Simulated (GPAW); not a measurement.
Runs of GPAW 26.7.0 on TiMo. It takes space group Cmmm (No. 65, orthorhombic). The conventional cell has a = 3.187 Å, b = 4.721 Å, c = 4.251 Å, α = 90.00°, β = 90.00°, γ = 90.00°. Mo (site symmetry mmm) has 4 Ti at 2.66 Å and 4 Mo at 2.85 Å as nearest neighbours. Around Ti (site symmetry mmm) lie 4 Mo at 2.66 Å and 4 Ti at 2.85 Å. The cell comes from a database or a generator and needn't be the stable form of this composition.

```csv
task,level,potentials or basis,cell,k mesh,band path,band points,gap on the mesh (eV),pressure (GPa)
single point,PBEsol,"PAW data sets generated in the run's folder for this functional, pw",as given,10 × 10 × 6,-,-,none,-6.8
single point,PBEsol,"PAW data sets generated in the run's folder for this functional, pw","atoms moved at random, drawn with an rms of 0.05 Å",10 × 10 × 6,-,-,none,-6.7
band structure,LDA,"the program's PAW data sets (release 1.2.1) made for this functional, pw",as given,8 × 8 × 5,"GXSRAZGYX1A1TY,ZT",60,-,(a)
band structure,PBEsol,"PAW data sets generated in the run's folder for this functional, pw",as given,8 × 8 × 5,"GXSRAZGYX1A1TY,ZT",60,-,-7.0
```

Alike in all rows: no spin polarisation; cutoff (eV) 600; smearing fermi-dirac 0.05 eV.

Q: Fill in the values left out.

A: (a) -12.0.

A k mesh can miss the band edges, and the runs leave out spin-orbit coupling on Mo.

A gap of «none» marks a metal or a gap under the smearing width.

Wall-clock times with 2 atoms in the input: LDA band structure, 44 s; PBEsol band structure, 45 s; PBEsol single point (2 runs), 69 s to 2.6 min each. They ran on one thread of Intel Xeon Platinum 8488C (Sapphire Rapids). The times give a sense of scale, and aren't a controlled comparison. The hosts were shared with other jobs, which can slow a run.
